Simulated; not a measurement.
# LaCoO3 (R-3c): further runs

One crystal, LaCoO3, is run at these levels: BLYP+D4, PBEsol, PBE+D4; tasks: relaxation of cell and atoms.

All numbers are computed with an electronic-structure code; they aren't measurements. Logs are shortened: lines on timing, memory, paths and dates and some standing lists are left out, and cuts for length are marked.

**1. Starting point**

It takes space group R-3c (No. 167, trigonal). Conventional cell: a = 5.421 Å, b = 5.421 Å, c = 12.985 Å, α = 90.00°, β = 90.00°, γ = 120.00°. Around La (site symmetry 32) lie 9 O at 2.43 to 2.69 Å. Around Co (site symmetry -3) lie 6 O at 1.92 Å. O (site symmetry 2) is surrounded by 2 Co at 1.92 Å.

**2. Relaxation of cell and atoms, BLYP+D4, collinear spin, ferromagnetic start**

Contents of input.yaml:

```yaml
crystal:
  lattice:
    - [2.7106652673, 1.5650033217, 4.3284811391]
    - [-2.7106652673, 1.5650033217, 4.3284811391]
    - [0.0, -3.1300066435, 4.3284811391]
  atoms:
    - { symbol: La, position: [0.75, 0.75, 0.75] }
    - { symbol: La, position: [0.25, 0.25, 0.25] }
    - { symbol: Co, position: [0.5, 0.5, 0.5], spin: 2.0 }
    - { symbol: Co, position: [0.0, 0.0, 0.0], spin: 2.0 }
    - { symbol: O, position: [0.69785, 0.25, 0.80215] }
    - { symbol: O, position: [0.25, 0.80215, 0.69785] }
    - { symbol: O, position: [0.80215, 0.69785, 0.25] }
    - { symbol: O, position: [0.30215, 0.75, 0.19785] }
    - { symbol: O, position: [0.75, 0.19785, 0.30215] }
    - { symbol: O, position: [0.19785, 0.30215, 0.75] }
hamiltonian:
  xc: blyp
  pseudopotentials: { kind: paw }
  dispersion: d4
magnetization:
  spin_polarized: true
kpoints:
  mp_grid: { grid: [6, 6, 6] }
scf:
  occupations: { method: fermi_dirac, width: 0.05 }
output:
  forces: true
  stress: true
relax:
  f_tol: 0.01
  max_steps: 40
  cell: { stress_tol: 0.05 }
```

Potentials or basis: built-in PAW.

On the command line:

```sh
$ dft run input.yaml --threads 4 --pin off --max-ram 11264MiB --backend cpu --events-out ev --progress --plain --runs-dir out
```

The log of the run:

```text
Warning: RAYON_NUM_THREADS=4 ignored (pool sized by the plan → 4); use --threads N
Engine: dft, x86_64-unknown-linux-gnu
Pseudopotentials: kind: paw
Pseudopotential: La, paw, valence charge 11, recommended cutoff 420 eV (normal), La.paw
Pseudopotential: Co, paw, valence charge 17, recommended cutoff 420 eV (normal), Co.paw
Pseudopotential: O, paw, valence charge 6, recommended cutoff 420 eV (normal), O.paw
Functional definition: BLYP
  parameter beta = 0.0042
  parameter a = 0.04918
  parameter b = 0.132
  parameter c = 0.2533
  parameter d = 0.349
  exchange = b88_x(beta = beta)
  correlation = lyp_c(a = a, b = b, c = c, d = d)
Crystal: 10 atoms, lattice volume = 110.174 Å³
Basis set: ecut = 420 eV, 2133 PW (Γ), exchange–correlation on 72×72×72 points (8 copies of the dense FFT grid, shifted against one another)
Bands: 58, of which v1, the nominal top of the filled ones, is band 46 counted from 1 (45 counted from 0)
Symmetry: 12 space group operations
Space group: R-3c (ITA 167), of the structure as read, at distance tolerance 4.8e-5 Å
Magnetic group: BNS 167.103 (UNI 1333), of the structure as read, at distance tolerance 4.8e-5 Å
k-points: 32 of 216
Non-local potential: La, projectors of the file, l = 0: 3, l = 1: 2, l = 2: 2, l = 3: 3
Non-local potential: Co, projectors of the file, l = 0: 3, l = 1: 2, l = 2: 3, l = 3: 1
Non-local potential: O, projectors of the file, l = 0: 2, l = 1: 2, l = 2: 1
PAW form: soft (Blöchl's): semilocal exchange-correlation on the pseudo side does not see the compensation charge
PAW frozen core: La, regenerated for the run's functional, and the local potential with it (the file was generated under x = pbe(κ = 0.804, μ = 0.2195149727645171), c = pbe(β = 0.06672455060314922))
PAW frozen core: Co, regenerated for the run's functional, and the local potential with it (the file was generated under x = pbe(κ = 0.804, μ = 0.2195149727645171), c = pbe(β = 0.06672455060314922))
PAW frozen core: O, regenerated for the run's functional, and the local potential with it (the file was generated under x = pbe(κ = 0.804, μ = 0.2195149727645171), c = pbe(β = 0.06672455060314922))
PAW one-centre angular grid: La, 590 points (default); XC on 64 Gauss nodes
PAW one-centre angular grid: Co, 590 points (default); XC on 64 Gauss nodes
PAW one-centre angular grid: O, 110 points (default); XC on 64 Gauss nodes
Initial density: superposition of atomic densities (chi_scale 0.1, normalization cell, long waves kept (reshape's long-wave potential 0.00 eV rms))
Starting moments: Σ|m| = 4 μB on 2 of 10 sites
Initial wavefunctions: pseudopotential atomic-orbital guess
Functional: x = b88, c = lyp
SCF iter   1: F=—  HF=-26233.504422 eV  |F-HF|=—  |Δ(HF+E_count)|=         —  Δρ=3.40e-2 (↑3.40e-2 ↓3.39e-2)  dr2=3.02e0  dr2_m=8.68e-2  M=3.857 μB ∫|m|=3.937 μB  β_m=0.30  ethr=3.10e-3  ⟨swp⟩=3.3  Hψ=13072  notcnv=0
Mixer restart at iter 1: flushing history
preconditioner: auto → Kerker (q_TF=auto, 2.648 Å⁻¹)  [metal: Δε(μ)=0.004 eV  Ē_g=9.735 eV  σ=0.050 eV  W_gap=0.02  n_scr=26 (ndim 8)  ℏωp=30.0 eV  f_vac=0.000  D(μ)=9.95/eV (n_scr^D=130)]
spin=Collinear: Kerker preconditioning applied to the charge; magnetization (m = ρ↑ − ρ↓) channel mixes plain (no charge-response kernel on spin).
SCF iter   2: F=—  HF=-26234.294937 eV  |F-HF|=—  |Δ(HF+E_count)|=   7.91e-1  Δρ=2.48e-2 (↑2.25e-2 ↓2.48e-2)  dr2=1.37e0  dr2_m=3.87e-2  M=3.766 μB ∫|m|=3.857 μB  β_m=0.57  ethr=3.10e-3  ⟨swp⟩=2.0  Hψ=5203  notcnv=0  defer=1
SCF iter   3: F=—  HF=-26235.350221 eV  |F-HF|=—  |Δ(HF+E_count)|=    1.06e0  Δρ=2.08e-2 (↑8.80e-3 ↓2.08e-2)  dr2=4.34e-1  dr2_m=1.28e-1  M=3.366 μB ∫|m|=3.535 μB  β_m=0.63  ethr=1.49e-3  ⟨swp⟩=4.1  Hψ=7554  notcnv=0  defer=14
SCF iter   4: F=—  HF=-26235.574315 eV  |F-HF|=—  |Δ(HF+E_count)|=   2.24e-1  Δρ=1.34e-2 (↑1.34e-2 ↓1.22e-2)  dr2=3.89e-2  dr2_m=1.54e-1  M=3.104 μB ∫|m|=3.304 μB  β_m=0.82  ethr=4.72e-4  ⟨swp⟩=2.5  Hψ=6593  notcnv=0  defer=211
SCF iter   5: F=—  HF=-26236.746908 eV  |F-HF|=—  |Δ(HF+E_count)|=         —  Δρ=9.10e-2 (↑9.10e-2 ↓8.82e-2)  dr2=1.09e-1  dr2_m=7.95e0  M=0.121 μB ∫|m|=0.444 μB  β_m=1.00  ethr=4.23e-5  ⟨swp⟩=3.0  Hψ=7331  notcnv=0  defer=217
Mixer restart at iter 5: flushing history
SCF iter   6: F=—  HF=-26235.850755 eV  |F-HF|=—  |Δ(HF+E_count)|=   8.96e-1  Δρ=1.01e-2 (↑5.38e-3 ↓1.01e-2)  dr2=3.45e-2  dr2_m=5.54e-2  M=0.061 μB ∫|m|=0.144 μB  β_m=0.82  ethr=5.43e-5  ⟨swp⟩=3.2  Hψ=7559  notcnv=0  defer=217
SCF iter   7: F=—  HF=-26235.858468 eV  |F-HF|=—  |Δ(HF+E_count)|=   7.71e-3  Δρ=6.40e-3 (↑6.40e-3 ↓1.98e-3)  dr2=2.63e-2  dr2_m=1.03e-2  M=0.032 μB ∫|m|=0.077 μB  β_m=0.89  ethr=3.74e-5  ⟨swp⟩=2.0  Hψ=7699  notcnv=0  defer=292
SCF iter   8: F=—  HF=-26235.864047 eV  |F-HF|=—  |Δ(HF+E_count)|=   5.58e-3  Δρ=6.04e-3 (↑3.79e-3 ↓6.04e-3)  dr2=6.15e-2  dr2_m=1.59e-3  M=0.020 μB ∫|m|=0.048 μB  β_m=0.71  ethr=2.86e-5  ⟨swp⟩=2.0  Hψ=7142  notcnv=0  defer=244
[... 120 lines left out ...]
spin=Collinear: Kerker preconditioning applied to the charge; magnetization (m = ρ↑ − ρ↓) channel mixes plain (no charge-response kernel on spin).
SCF iter   2: F=—  HF=-26235.957663 eV  |F-HF|=—  |Δ(HF+E_count)|=   1.36e-5  Δρ=6.72e-6 (↑6.72e-6 ↓6.72e-6)  dr2=1.67e-8  dr2_m=2.12e-12  M=0.000 μB ∫|m|=0.000 μB  β_m=0.56  ethr=7.88e-11  ⟨swp⟩=2.8  Hψ=6687  notcnv=0
SCF iter   3: F=—  HF=-26235.957664 eV  |F-HF|=—  |Δ(HF+E_count)|=   1.62e-6  Δρ=2.80e-6 (↑2.80e-6 ↓2.80e-6)  dr2=1.78e-9  dr2_m=1.18e-12  M=0.000 μB ∫|m|=0.000 μB  β_m=0.69  ethr=1.82e-11  ⟨swp⟩=2.0  Hψ=5135  notcnv=0
SCF iter   4: F=—  HF=-26235.957665 eV  |F-HF|=—  |Δ(HF+E_count)|=   3.42e-7  Δρ=2.79e-7 (↑2.79e-7 ↓2.50e-7)  dr2=2.26e-10  dr2_m=5.17e-13  M=0.000 μB ∫|m|=0.000 μB  β_m=0.84  ethr=1.93e-12  ⟨swp⟩=2.0  Hψ=6411  notcnv=0
SCF iter   5: F=—  HF=-26235.957665 eV  |F-HF|=—  |Δ(HF+E_count)|=  3.38e-10  Δρ=1.25e-7 (↑1.25e-7 ↓1.14e-7)  dr2=7.06e-11  dr2_m=1.97e-13  M=0.000 μB ∫|m|=0.000 μB  β_m=0.92  ethr=1.00e-12  ⟨swp⟩=2.0  Hψ=5011  notcnv=0
SCF iter   6: F=—  HF=-26235.957665 eV  |F-HF|=—  |Δ(HF+E_count)|=  1.09e-10  Δρ=1.46e-7 (↑1.46e-7 ↓1.41e-7)  dr2=8.06e-11  dr2_m=5.04e-14  M=0.000 μB ∫|m|=0.000 μB  β_m=0.82  ethr=1.00e-12  ⟨swp⟩=1.0  Hψ=3712  notcnv=0
SCF iter   7: F=-26235.957665 eV  HF=-26235.957665 eV  |F-HF|=7.28e-12  |Δ(HF+E_count)|=  1.46e-11  Δρ=3.22e-8 (↑3.22e-8 ↓3.07e-8)  dr2=5.00e-12  dr2_m=1.07e-14  M=0.000 μB ∫|m|=0.000 μB  ethr=1.00e-12  ⟨swp⟩=4.0  Hψ=13764  notcnv=0
the starting moments were not kept: the SCF closed with an absolute magnetisation of 6.4e-7 μB, where they sum to 4 μB in size (2 sites). That is at most 0.1 of that sum. Measured as dr2_m measures the in/out step, that magnetisation stands 1.3e-13 eV from none, at or under the dr2_threshold of 1.0e-10 eV: it is no larger than a step whose dr2_m would equal this threshold.
SCF 8 converged in 7 iterations: F = -26235.957665 eV  dr2 = 5.00e-12
relax step   8: F+E_penalty+E_count = -26235.95766474 eV  Δ(F+E_penalty+E_count) = -8.329e-4 eV  max|allowed force component| = 4.926e-5 eV/Å  Δτ_max = 0.0000 Å  P = +0.013 GPa  Ω = 113.214 Å³  stress off target by 1.66e-2 GPa  SCF on the basis re-selected at this cell (its energy is not comparable with the rows above)  (7 SCF iters)
basis re-selected at this cell: Δ(F+E_penalty+E_count) = -8.329e-4 eV, ΔP = +0.005 GPa vs the last step (what re-selecting the basis moved, of the pressure what is left beyond the Pulay correction that the steps carried, after the strain that the cell walked since its last selection, with what the two solves' SCF thresholds leave and, on support functions, any second-order correction that the steps lacked; it is no measure of the basis error at this ecutwfc). This SCF's stress stands 1.66e-2 GPa from its target on what of the cell is left free (relax.cell.stress_tol is 5.00e-2 GPa) and its largest allowed force component is 4.93e-5 eV/Å (relax.f_tol is 1.00e-2 eV/Å): within both
SCF converged after 7 iterations
Magnetization: 0.0000 μB (46.0000 up, 46.0000 down)
Absolute magnetization: 0.0000 μB (∫|ρ↑−ρ↓|, with the PAW one-centre terms)
Spin contamination: 0.0000 ħ² per cell (⟨S²⟩ above its minimum at these occupations)
Per-site moments (μB) at R_I (Å): [(4.192414063524238e-9, 0.9844165721599024), (4.192413942959518e-9, 0.9844165721599026), (-3.442949990089179e-8, 0.8061196668488705), (-3.442949984072359e-8, 0.8061196668488704), (2.0959445349008142e-8, 0.806119666848871), (2.0959445361270337e-8, 0.8061196668488707), (2.0959445296045263e-8, 0.8061196668488704), (2.095944531691964e-8, 0.8061196668488705), (2.095944537463268e-8, 0.8061196668488708), (2.0959445346208924e-8, 0.8061196668488707)]
Free energy (F): -26235.957665 eV
Harris-Foulkes:  -26235.957665 eV  (|F-HF|=7.28e-12)
Internal energy: -26235.947389 eV  (E = F + TS)
E sigma→0 (E₀):  -26235.952527 eV
Entropy (-TS):   -0.010276 eV (-1.028 meV/atom)
Fermi energy:    13.712056 eV
--- Per-component energies (eV) ---
  E_band       = -485.890327
  E_kinetic    = 2340.015801
  E_local      = -9905.930210  (includes V_loc(G=0)·N_el)
  E_nonlocal   = 1391.836986
  E_hartree    = 4124.738396
  E_xc         = -1028.521091
  E_vxc        = -1254.049400  (∫ρ·V_xc dr)
  E_paw        = -14887.719484  (= ΣΔE_a)
  E_vpaw       = -1307.255066  (= ΣTr[D̂ρ^β])
  E_aug_tail   = 0.014925  (compensation charges beyond the density's cutoff)
  E_ewald      = -8265.517656
  E_disp       = -5.071461  (pairwise vdW)
  E_core_change = 0.206407  (= ΣΔE_core)
  E_smearing   = -0.010276  (= −TS)
  E_closure    = -0.000000  (closes the sum)
  Σ components = -26235.957665   (vs F -26235.957665, Δ=0.00e0)
--- Forces (eV/Å), atoms counted from 1 ---
  atom   1  La     0.00000000    -0.00000000    -0.00000000
  atom   2  La    -0.00000000     0.00000000     0.00000000
  atom   3  Co    -0.00000000     0.00000000     0.00000000
  atom   4  Co    -0.00000000     0.00000000     0.00000000
  atom   5  O      0.00002463     0.00004266     0.00000000
  atom   6  O      0.00002463    -0.00004266    -0.00000000
  atom   7  O     -0.00004926    -0.00000000    -0.00000000
  atom   8  O     -0.00002463    -0.00004266    -0.00000000
  atom   9  O     -0.00002463     0.00004266     0.00000000
  atom  10  O      0.00004926     0.00000000     0.00000000
  max |Σ_I F_I| component: 1.16e-17 eV/Å
--- Stress (GPa, compression-positive) ---
        0.016646       0.000000      -0.000000
        0.000000       0.016646       0.000000
       -0.000000       0.000000       0.005445
  P = ⅓ Tr σ = 0.0129 GPa (0.129 kbar)
--- Relaxed structure (6 steps of the walk, 6 accepted, 2 SCFs on fresh bases) ---
  F+E_penalty+E_count = -26235.95766474 eV   max|allowed force component| = 4.926e-5 eV/Å   (the final SCF, on the basis selected at the relaxed cell)
  cell:  # Å, volume = 113.2139 Å³
    - [2.7485576860626986, 1.5868805199148563, 4.3261282475311145]
    - [-2.7485576860626986, 1.5868805199148563, 4.3261282475311145]
    - [1.4991268364850087e-33, -3.173761039879686, 4.326128247512783]
  atoms:
    - { symbol: La, position: [0.75, 0.75, 0.7499999999999998] }
    - { symbol: La, position: [0.24999999999999997, 0.24999999999999997, 0.24999999999999994] }
    - { symbol: Co, position: [0.49999999999999994, 0.49999999999999994, 0.4999999999999999] }
    - { symbol: Co, position: [-2.7047987776874402e-20, 1.0094446462347071e-19, -7.389647684807148e-20] }
    - { symbol: O, position: [0.6841303130471936, 0.25, 0.8158696869528062] }
    - { symbol: O, position: [0.2499999999999999, 0.8158696869528063, 0.6841303130471937] }
    - { symbol: O, position: [0.8158696869528064, 0.6841303130471938, 0.24999999999999994] }
    - { symbol: O, position: [0.3158696869528063, 0.75, 0.18413031304719374] }
    - { symbol: O, position: [0.75, 0.18413031304719368, 0.31586968695280615] }
    - { symbol: O, position: [0.18413031304719374, 0.31586968695280626, 0.7499999999999999] }
```

Wall time 98 s (4 threads of Intel Xeon at 2.70GHz, shared host); peak memory 0.79 GiB.

Results:

- Free energy: -26235.9577 eV
- Relaxed volume: 11.32 Å³/atom
- Relaxed cell: a = 5.365 Å, b = 5.365 Å, c = 5.365 Å, α = 61.63°, β = 61.63°, γ = 61.63°
- Space group after relaxing (to 0.05 Å): R-3c (No. 167)
- Energy gained by relaxing: 10.5 meV/atom
- Ionic steps: 8
- Pressure after relaxing: 0.0 GPa
- Net moment: 0.00 μB per cell
- Absolute moment: 0.00 μB per cell

Step by step:
```
step  energy change (eV)  largest force (eV/Å)  volume (Å³)
   1              0.0000                0.2668       110.17
   2             -0.0571                0.1980       111.67
   3             -0.0645                0.2402       112.55
   4             -0.0865                0.0369       113.17
   5             -0.0877                0.0011       113.06
   6             -0.1051                0.0009       113.06
   7             -0.1045                0.0000       113.21
   8             -0.1053                0.0000       113.21
```

Final structure:
```
La Co O
1.0
     2.74856    1.58688    4.32613
    -2.74856    1.58688    4.32613
     0.00000   -3.17376    4.32613
La Co O
2 2 6
Direct
  0.75000 0.75000 0.75000
  0.25000 0.25000 0.25000
  0.50000 0.50000 0.50000
  0.00000 0.00000 0.00000
  0.68413 0.25000 0.81587
  0.25000 0.81587 0.68413
  0.81587 0.68413 0.25000
  0.31587 0.75000 0.18413
  0.75000 0.18413 0.31587
  0.18413 0.31587 0.75000
```

Caveat: the starting moments collapsed, and a magnetic state may lie lower; the plane-wave basis is chosen anew once the cell has moved, so the energies of steps on either side of that aren't comparable; the pressure holds a Pulay correction of +0.8 GPa for the finite cutoff; the PAW data sets come from PBE, with cores solved anew for the run's functional, which leaves a small shift of forces and pressure; the starting moments weren't kept. Zero-point motion and thermal expansion aren't in these numbers.

**3. Relaxation of cell and atoms, PBEsol, collinear spin, ferromagnetic start**

Changes to input.yaml since step 2:

```diff
@@ -17,5 +17,4 @@
 hamiltonian:
-  xc: blyp
+  xc: pbesol
   pseudopotentials: { kind: paw }
-  dispersion: d4
 magnetization:
```

Potentials or basis: built-in PAW.

On the command line:

```sh
$ dft run input.yaml --threads 4 --pin off --max-ram 11264MiB --backend cpu --events-out ev --progress --plain --runs-dir out
```

It took 84 s on 4 threads of Intel Xeon at 2.70GHz, shared host; peak memory 0.79 GiB.

The run converged. Its results:

```yaml
Free_energy: -25881.4477 eV
Relaxed_volume: 10.92 Å³/atom
Relaxed_cell: a = 5.324 Å, b = 5.324 Å, c = 5.324 Å, α = 61.02°, β = 61.02°, γ = 61.02°
Space_group_after_relaxing_to_0.05_Å: R-3c (No. 167)
Energy_gained_by_relaxing: 0.6 meV/atom
Ionic_steps: 7
Pressure_after_relaxing: 0.0 GPa
Net_moment: 2.64 μB per cell
Absolute_moment: 2.76 μB per cell
Site_moments: La +0.00; Co +1.10; O +0.04 μB
```

The path:
```csv
step,energy change (eV),largest force (eV/Å),volume (Å³)
1,0.0000,0.0251,110.17
2,-0.0094,0.0110,109.31
3,-0.0097,0.0083,109.26
4,-0.0101,0.0002,109.20
5,-0.0058,0.0002,109.20
6,-0.0059,0.0000,109.16
7,-0.0057,0.0000,109.16
```

Final structure:
```
La Co O
1.0
     2.70299    1.56057    4.31315
    -2.70299    1.56057    4.31315
     0.00000   -3.12114    4.31315
La Co O
2 2 6
Cartesian
  0.0000 0.0000 9.7046
  0.0000 0.0000 3.2349
  0.0000 0.0000 6.4697
  0.0000 0.0000 0.0000
  1.2095 -1.0262 7.5480
  -1.4934 -0.5344 7.5480
  0.2839 1.5606 7.5480
  -1.2095 1.0262 5.3914
  1.4934 0.5344 5.3914
  -0.2839 -1.5606 5.3914
```

Caveat: the plane-wave basis is chosen anew once the cell has moved, so the energies of steps on either side of that aren't comparable; the pressure holds a Pulay correction of +0.8 GPa for the finite cutoff; the PAW data sets come from PBE, with cores solved anew for the run's functional, which leaves a small shift of forces and pressure.

**4. Relaxation of cell and atoms, PBE+D4, collinear spin, ferromagnetic start**

Changes to input.yaml since step 3:

```diff
@@ -17,4 +17,5 @@
 hamiltonian:
-  xc: pbesol
+  xc: pbe
   pseudopotentials: { kind: paw }
+  dispersion: d4
 magnetization:
```

On the command line:

```sh
$ dft run input.yaml --threads 4 --pin off --max-ram 11264MiB --backend cpu --events-out ev --progress --plain --runs-dir out
```

It took 1.8 min on 4 threads of Intel Xeon at 2.70GHz, shared host; peak memory 0.77 GiB.

Results (log left out):

* Free energy: -26167.1872 eV
* Relaxed volume: 11.06 Å³/atom
* Relaxed cell: a = 5.328 Å, b = 5.328 Å, c = 5.328 Å, α = 61.51°, β = 61.51°, γ = 61.51°
* Space group after relaxing (to 0.05 Å): R-3c (No. 167)
* Energy gained by relaxing: 4.4 meV/atom
* Ionic steps: 7
* Pressure after relaxing: 0.0 GPa
* Net moment: 0.00 μB per cell
* Absolute moment: 0.00 μB per cell

Step by step:
| step | energy change (eV) | largest force (eV/Å) | volume (Å³) |
| --- | --- | --- | --- |
| 1 | 0.0000 | 0.1374 | 110.17 |
| 2 | -0.0211 | 0.1717 | 110.23 |
| 3 | -0.0382 | 0.0827 | 109.88 |
| 4 | -0.0320 | 0.0544 | 111.48 |
| 5 | -0.0425 | 0.0023 | 110.52 |
| 6 | -0.0424 | 0.0008 | 110.56 |
| 7 | -0.0443 | 0.0007 | 110.56 |

Final structure:
```
CELL_PARAMETERS angstrom
2.72442 1.57295 4.29972
-2.72442 1.57295 4.29972
0.00000 -3.14589 4.29972
ATOMIC_POSITIONS crystal
La 0.75000 0.75000 0.75000
La 0.25000 0.25000 0.25000
Co 0.50000 0.50000 0.50000
Co 0.00000 0.00000 0.00000
O 0.68734 0.25000 0.81266
O 0.25000 0.81266 0.68734
O 0.81266 0.68734 0.25000
O 0.31266 0.75000 0.18734
O 0.75000 0.18734 0.31266
O 0.18734 0.31266 0.75000
```

Caveat: the starting moments collapsed, and a magnetic state may lie lower; the plane-wave basis is chosen anew once the cell has moved, so the energies of steps on either side of that aren't comparable; the pressure holds a Pulay correction of +0.7 GPa for the finite cutoff; the starting moments weren't kept. The run has no spin-orbit coupling, so splittings on La are missing.
